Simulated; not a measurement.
Input for the program (plane-wave DFT, PAW):

```yaml
crystal:
  lattice:
    - [4.0769005882, 0.0, 0.0]
    - [0.0, 4.0769005882, 0.0]
    - [0.0, 0.0, 4.0769005882]
  atoms:
    - { symbol: Rb, position: [0.0, 0.0, 0.0] }
    - { symbol: Cl, position: [0.5, 0.5, 0.5] }
basis:
  ecutwfc: 420
kpoints:
  mp_grid: { grid: [6, 6, 6] }
hamiltonian:
  xc: pbe
scf:
  occupations: { method: gaussian, width: 0.02 }
output:
  forces: true
  stress: true
  eigenvalues: true
```

Run as
```bash
dft run input.yaml --threads 1 --pin off --max-ram 2560MiB --backend cpu --events-out ev --progress --plain --runs-dir out
```

Theory: DFT PBE, scalar-relativistic, plane waves, PAW.

Abridged output:

```
Pseudopotentials: kind: paw
Pseudopotential: Rb, paw, valence charge 9, recommended cutoff 420 eV (normal)
Pseudopotential: Cl, paw, valence charge 7, recommended cutoff 420 eV (normal)
Functional definition: PBE
Crystal: 2 atoms, lattice volume = 67.763 Å³
Basis set: ecut = 420 eV, 1357 PW (Γ), exchange–correlation on 60×60×60 points (8 copies of the dense FFT grid, shifted against one another)
Bands: 12, of which v1, the nominal top of the filled ones, is band 8 counted from 1 (7 counted from 0)
Symmetry: 48 space group operations
Space group: Pm-3m (ITA 221), of the structure as read, at distance tolerance 4.1e-5 Å
k-points: 20 of 216
Initial density: superposition of atomic densities (neutral atoms: chi_scale 0, normalization atom), corrected by the library's trained network
Initial wavefunctions: pseudopotential atomic-orbital guess
Functional: x = pbe(κ = 0.804, μ = 0.21951497), c = pbe(β = 0.06672455)
SCF iter   1: F=—  HF=-4350.632296 eV  |F-HF|=—  |Δ(HF+E_count)|=         —  Δρ=3.24e-4  dr2=8.42e-5  ethr=1.77e-3  ⟨swp⟩=8.5  Hψ=1739  notcnv=0
SCF iter   2: F=—  HF=-4350.632788 eV  |F-HF|=—  |Δ(HF+E_count)|=   4.93e-4  Δρ=1.34e-4  dr2=1.06e-5  ethr=5.26e-7  ⟨swp⟩=3.2  Hψ=745  notcnv=0
SCF iter   3: F=—  HF=-4350.632835 eV  |F-HF|=—  |Δ(HF+E_count)|=   4.69e-5  Δρ=4.29e-5  dr2=8.78e-7  ethr=6.65e-8  ⟨swp⟩=2.0  Hψ=380  notcnv=0
SCF iter   4: F=—  HF=-4350.632840 eV  |F-HF|=—  |Δ(HF+E_count)|=   4.77e-6  Δρ=2.25e-5  dr2=6.62e-7  ethr=5.49e-9  ⟨swp⟩=2.0  Hψ=380  notcnv=0
SCF iter   5: F=-4350.632840 eV  HF=-4350.632840 eV  |F-HF|=4.43e-9  |Δ(HF+E_count)|=   4.80e-8  Δρ=1.90e-6  dr2=1.43e-9  ethr=4.14e-9  ⟨swp⟩=2.0  Hψ=372  notcnv=0
SCF iter   6: F=-4350.632840 eV  HF=-4350.632840 eV  |F-HF|=6.00e-11  |Δ(HF+E_count)|=   5.53e-9  Δρ=2.66e-7  dr2=3.09e-11  ethr=8.96e-12  ⟨swp⟩=2.0  Hψ=855  notcnv=0
SCF 1 converged in 6 iterations: F = -4350.632840 eV  dr2 = 3.09e-11
SCF converged after 6 iterations
Free energy (F): -4350.632840 eV
Harris-Foulkes:  -4350.632840 eV  (|F-HF|=6.00e-11)
Internal energy: -4350.632840 eV  (E = F + TS)
E sigma→0 (E₀):  -4350.632840 eV
Fermi energy:    4.086868 eV
--- Per-component energies (eV) ---
  E_band       = -100.842689
  E_kinetic    = 353.782821
  E_local      = -758.140989  (includes V_loc(G=0)·N_el)
  E_nonlocal   = 201.384368
  E_hartree    = 197.918836
  E_xc         = -238.474958
  E_vxc        = -259.884296  (∫ρ·V_xc dr)
  E_paw        = -3277.270789  (= ΣΔE_a)
  E_vpaw       = -33.822285  (= ΣTr[D̂ρ^β])
  E_aug_tail   = 0.000089  (compensation charges beyond the density's cutoff)
  E_ewald      = -829.832218
  E_smearing   =  0.000000  (= −TS)
--- Forces (eV/Å), atoms counted from 1 ---
  atom   1  Rb     0.00000000     0.00000000     0.00000000
  atom   2  Cl     0.00000000     0.00000000     0.00000000
--- Stress (GPa, compression-positive) ---
       -0.802862       0.000000       0.000000
        0.000000      -0.802862       0.000000
        0.000000       0.000000      -0.802862
  P = ⅓ Tr σ = -0.8029 GPa (-8.029 kbar)
--- Band table (eV; the first three rows and the last of 20) ---
  k-point 0: bands = ["-22.9389", "-10.4272", "-6.8842", "-6.8842", "-6.8842", "1.7222", "1.7222", "1.7222", "6.3530", "8.1078", "8.1078", "12.4129"]
  k-point 1: bands = ["-22.9332", "-10.4273", "-6.9334", "-6.8726", "-6.8726", "1.3622", "1.7073", "1.7073", "6.9357", "8.3083", "8.6020", "12.2475"]
  k-point 2: bands = ["-22.9220", "-10.4294", "-7.0237", "-6.8493", "-6.8493", "0.7780", "1.6763", "1.6763", "8.2278", "8.8497", "9.5421", "12.0568"]
  k-point 19: bands = ["-22.8753", "-10.1956", "-7.1268", "-7.1268", "-7.1268", "0.8215", "0.8215", "0.8215", "11.0099", "11.0099", "11.0099", "11.0559"]
```

The run converged.

Time: 1.2 s on 1 thread of Arm Neoverse V1, on a shared host, peak memory 0.28 GiB.